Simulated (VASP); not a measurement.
The system is PtS.

```
Pt S
1.0
     3.49446    0.00000    0.00000
     0.00000    3.49446    0.00000
     0.00000    0.00000    6.11629
Pt S
2 2
Direct
  0.00000 0.50000 0.00000
  0.50000 0.00000 0.50000
  0.00000 0.00000 0.25000
  0.00000 0.00000 0.75000
```

The cell comes from a database or a generator and needn't be the stable form of this composition.

Base run:

```yaml
Program: VASP 6.6.1
Functional: PBEsol
Potentials_or_basis: VASP PAW PBE potentials, release 64 (Pt, S)
Cutoff: 520 eV
k_mesh: 8 × 8 × 6
Occupations: gaussian, width 0.02 eV
Spin: no spin polarisation
```

Its results: band gap on the k mesh 0.36 eV, direct.

Question: The run is repeated on the same cell with these changes: functional from PBEsol to TB-mBJ. What comes out?

Answer: Band gap on the k mesh 0.79 eV, direct.

Caveats: spin-orbit coupling is left out, which moves the levels of the heavy elements.

Wall times with 4 atoms in the input: PBEsol band structure, 60 s; TB-mBJ band structure, 3.2 min. They ran on one MPI rank of Intel Xeon 6975P-C (Granite Rapids). Each time covers all that its run computed. The hosts were shared, so the times are rough.
